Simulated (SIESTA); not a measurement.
The system is TiO.

```
Ti O
1.0
     3.03100    0.00000    0.00000
    -1.51550    2.62492    0.00000
     0.00000    0.00000    3.23770
Ti O
1 1
Direct
  0.66667 0.33333 0.00000
  0.00000 0.00000 0.50000
```

```yaml
Program: SIESTA 5.4.2
Task: single point
Functional: PBEsol
Potentials_or_basis: PseudoDojo 0.4 standard (PBEsol files)
Basis: DZP (energy shift 0.003 Ry; two zetas on semicore shells)
Grid_cutoff: 800 Ry
Energy_shift: 0.003 Ry
k_mesh: 10 × 10 × 8
Occupations: fermi-dirac, width 0.05 eV
Spin: no spin polarisation
```

On this cell: pressure -40.1 GPa; largest force under 0.003 eV/Å; band gap on the k mesh none (metal or under the smearing width).

The same run follows on a disturbed copy (atoms moved at random, drawn with an rms of 0.05 Å):

```
Ti O
1.0
     3.03100    0.00000    0.00000
    -1.51550    2.62492    0.00000
     0.00000    0.00000    3.23770
Ti O
1 1
Direct
  0.67071 0.35318 0.99238
  0.00214 0.99605 0.49966
```

Question: What does the disturbed cell give?

Answer: The energy (extrapolated to zero smearing) moves by +2.1 meV/atom; pressure -39.9 GPa; largest force 0.127 eV/Å; band gap on the k mesh 0.15 eV, direct.

Forces on the atoms (eV/Å):
```
Ti   0.059 -0.113 -0.006
O   -0.056  0.112  0.007
```

Stress tensor (GPa, compression positive):
```
-31.53  -0.92   0.06
 -0.92 -34.81  -0.14
  0.06  -0.14 -53.44
```

Caveats: the basis of atomic orbitals isn't converged, which shifts pressures, moduli and gaps; the pressure on the cell as given is tens of GPa (some runs); semilocal functionals often make such compounds metallic where correlation or magnetic order opens a gap, which also shifts bond lengths (some runs); the cell as given lies far from equilibrium (some runs).

A k mesh can miss the band edges.

Run times: of two timed runs behind this (PBEsol single point; inputs of 2 atoms), the shorter took 44 s of wall time and the longer 45 s, on one thread of Arm Neoverse V2. Launch command of the longer: `siesta TiO.fdf > TiO.out 2>&1`. The hosts were shared with other jobs.
